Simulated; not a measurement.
**BeSe: frozen-core PAW against all-electron methods**

```xyz
2
Lattice="0.0000 2.4590 2.5350 2.4590 0.0000 2.5350 2.4590 2.4590 0.0000" Properties=species:S:1:pos:R:3 pbc="T T T"
Be    0.0000    0.0000    0.0000
Se    3.6884    3.6884    3.8025
```

Atom numbers follow the list: Be1, Se2.

The conventional cell has a = 3.477 Å, b = 3.477 Å, c = 5.070 Å, α = 90.00°, β = 90.00°, γ = 90.00°. Be (atom 1) is surrounded by 4 Se at 2.15 Å. Se (atom 2) has 4 Be at 2.15 Å as nearest neighbours.

The cell is COD entry 9008837, as deposited and not checked against the literature; nothing was relaxed. It differs from other determinations. The listed cell was then made from it by scaling, straining or moving an atom.

All numbers are computed: DFT, PBEsol, PAW with the program's default frozen-core files, scalar-relativistic; DFT, PBEsol, all-electron PAW with datasets made for the crystal, scalar-relativistic; DFT, PBEsol, all-electron LAPW, scalar-relativistic.

For PAW: a Γ-centred 10×10×10 k mesh, Fermi–Dirac smearing of 0.03 eV, cutoff 420 eV, no spin polarisation; the PAW files were made with PBE, and the program remakes their frozen cores for this functional. The crystal-made all-electron datasets (AE datasets) take a cutoff of 220 eV at this cell. LAPW targets a basis error of 0.5 meV/atom. The runs share mesh, smearing and spin set-up. Plane-wave (PAW) pressures include the program's estimate of the Pulay term.

Stress and pressure are positive in compression.

The change that made this cell: equal xx and yy strain of -3 %.

```tsv
quantity	PAW	AE datasets	LAPW
pressure (GPa)	9.13	9.09	9.10
stress xx (GPa)	10.02	9.98	9.99
stress zz (GPa)	7.35	7.32	7.32
band gap (eV)	2.095	2.095	2.095
field gradient Vzz at Se2 (10²¹ V/m²)	1.35	1.37	–
```

PAW's pressure differs from the LAPW value by +0.03 GPa.

Time and hardware: 3 timed runs behind this (inputs of 2 atoms) took 4.6 to 26 s of wall time each, on one thread of Arm Neoverse V1. Launch command: `dft run input.yaml --threads 1 --pin off --max-ram 3072MiB --backend cpu --events-out ev --progress --plain --runs-dir out`. The hosts were shared with other jobs. The program was a development build.
